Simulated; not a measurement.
# Ir2P (PIr2-type): a single-point run

The task is a single-point run on Ir2P (PIr2-type). The structure is shown as the input types it.

Program: an electronic-structure code. Level of theory: DFT r2SCAN, scalar-relativistic, plane waves, PAW. These are calculated values, not measurements.

**1. The structure to begin with**

It takes space group Fm-3m (No. 225, cubic). Conventional cell: a = 3.884 Å, b = 3.884 Å, c = 3.884 Å, α = 90.00°, β = 90.00°, γ = 90.00°. P (site symmetry m-3m) has 8 Ir at 1.68 Å as nearest neighbours. Ir (site symmetry -43m) has 4 P at 1.68 Å as nearest neighbours.

As a file:

```
CELL_PARAMETERS angstrom
0.00000 1.94177 1.94177
1.94177 0.00000 1.94177
1.94177 1.94177 0.00000
ATOMIC_POSITIONS crystal
P 0.00000 0.00000 0.00000
Ir 0.25000 0.25000 0.25000
Ir 0.75000 0.75000 0.75000
```

**2. Input and run**

Contents of input.yaml:

```yaml
crystal:
  lattice:
    - [0.0, 1.94176506, 1.94176506]
    - [1.94176506, 0.0, 1.94176506]
    - [1.94176506, 1.94176506, 0.0]
  atoms:
    - { symbol: P, position: [0.0, 0.0, 0.0] }
    - { symbol: Ir, position: [0.25, 0.25, 0.25] }
    - { symbol: Ir, position: [0.75, 0.75, 0.75] }
basis:
  ecutwfc: 500
  ecutrho_ratio: 4
kpoints:
  mp_grid: { grid: [10, 10, 10] }
hamiltonian:
  xc: r2scan
scf:
  occupations: { method: gaussian, width: 0.05 }
  max_iter: 60
output:
  forces: true
  stress: true
```

Launch:

```console
dft run input.yaml --threads 4 --pin off --max-ram 7168MiB --backend cpu --events-out ev --progress --plain --runs-dir out
```

**Question.** How will this run end, and is anything wrong with its input?

The run converged and reported no error. It gives a pressure of 3463 GPa, which is large; a structure far from rest gives such values too, whatever the setting.

The structure is squeezed far below its natural size. The shortest distance in the input is 1.68 Å, between atoms 1 (P) and 2 (Ir).

What to do: use the intended lattice or bond lengths.

Timing: of two timed runs behind this (inputs of 3 atoms), the shorter took 0.61 s of wall time and the longer 0.87 s, on 4 threads of AMD EPYC 9R45 (Zen 5). For example: r2SCAN single point, 0.61 s. The hosts were shared with other jobs. The program was a development build.
